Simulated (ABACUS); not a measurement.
**YN in ABACUS: the effect of functional**

Crystal: YN.

```
Y N
1.0
    -2.69993    0.00000    2.69993
     0.00000    2.69993    2.69993
    -2.69993    2.69993    0.00000
Y N
1 1
Direct
  0.00000 0.00000 0.00000
  0.75000 0.75000 0.75000
```

The cell comes from a database or a generator and needn't be the stable form of this composition.

The cell isn't the ideal one: volume scaled by 1.06.

Alike in all runs:

- Program: ABACUS 3.10.1
- Task: equation of state
- Potentials or basis: SG15 ONCV 1.2 PBE
- Cutoff: 1143 eV
- Density cutoff: 4572 eV
- Basis: plane waves
- k mesh: 6 × 6 × 6
- Occupations: fermi-dirac, width 0.05 eV
- Spin: no spin polarisation

```tsv
functional	gap on the mesh (eV)	pressure (GPa)
LDA	?	?
PBEsol	1.78	-9.3
r2SCAN	2.24	-7.7
SCAN	2.19	-7.8
```

**Question.** What does the run with functional LDA give?

**Answer.** gap on the mesh 1.73 eV; pressure -10.9 GPa.

Caveats: the potentials were made for another functional, which shifts forces and pressure.

A k mesh can miss the band edges.

Runs at the PBE level aren't shown here.

Wall time of the runs with 2 atoms in the input: LDA equation of state, 3.5 s; PBEsol equation of state, 3.6 s; SCAN equation of state, 13 s; r2SCAN equation of state, 14 s. They ran on 4 MPI ranks of Intel Xeon Platinum 8488C (Sapphire Rapids). Each time covers all that its run computed. The hosts were shared with other jobs.
